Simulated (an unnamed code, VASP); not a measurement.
**One calculation of AlN, two programs**

INCAR

```
PREC = Accurate ; ENCUT = 520
EDIFF = 1E-7 ; ISMEAR = 0
SIGMA = 0.05 ; LREAL = F
LASPH = T ; NELM = 80
ALGO = Normal ; ISIF = 2
LWAVE = F ; LCHARG = F
GGA = PE ; NBANDS = 16
```

File KPOINTS:

```
Automatic mesh
0
Gamma
  9 9 6
```

The input POSCAR:

```
AlN
1.0
    3.3121157418      0.0000000000      0.0000000000
   -1.6560578709      2.8683763727      0.0000000000
    0.0000000000      0.0000000000      4.1875630000
Al N
2 2
Direct
    0.4379221184      0.8758442368      0.6783592868
    0.6666666667      0.3333333333      0.2500000000
    0.3333333333      0.6666666667      0.2500000000
    0.6666666667      0.3333333333      0.7500000000
```

Input for the unnamed code:

```yaml
crystal:
  lattice:
    - [3.3121157418, 0.0, 0.0]
    - [-1.6560578709, 2.8683763727, 0.0]
    - [0.0, 0.0, 4.187563]
  atoms:
    - { symbol: Al, position: [0.4379221184, 0.8758442368, 0.6783592868] }
    - { symbol: Al, position: [0.6666666667, 0.3333333333, 0.25] }
    - { symbol: "N", position: [0.3333333333, 0.6666666667, 0.25] }
    - { symbol: "N", position: [0.6666666667, 0.3333333333, 0.75] }
basis:
  ecutwfc: 420
kpoints:
  mp_grid: { grid: [9, 9, 6] }
hamiltonian:
  xc: pbe
scf:
  occupations: { method: gaussian, width: 0.05 }
output:
  forces: true
  stress: true
  eigenvalues: true
```

Alike in both runs: task single point; functional PBE; k mesh 9 × 9 × 6; occupations gaussian, width 0.05 eV; no spin polarisation.

|  | VASP | unnamed code |
| --- | --- | --- |
| version | VASP 6.6.1 | unnamed code |
| potentials or method | VASP PAW PBE potentials, release 64 (Al, N) | scalar-relativistic, plane waves, PAW |
| plane-wave cutoff (eV) | 520 | 420 |
| valence electrons in the cell | 16 | 16 |

|  | VASP | unnamed code | unnamed code less VASP |
| --- | --- | --- | --- |
| gap on the k mesh at the Fermi level (eV) | 3.21 | 3.21 | +0.001 |
| least direct gap on the mesh (eV) | 3.21 | 3.21 | +0.001 |
| rms of the force components (eV/Å) | 13.079 | 13.307 | +0.2272 |

Atom by atom the forces differ by 0.232 eV/Å (rms over components). With one functional, cell and mesh, what is left measures potentials, basis and numerics.

Caveats: an odd mesh through Γ misses points on the zone boundary, where band edges often lie; forces of over 1 eV/Å show positions far from the minimum, so gaps and moduli don't describe the material at rest.
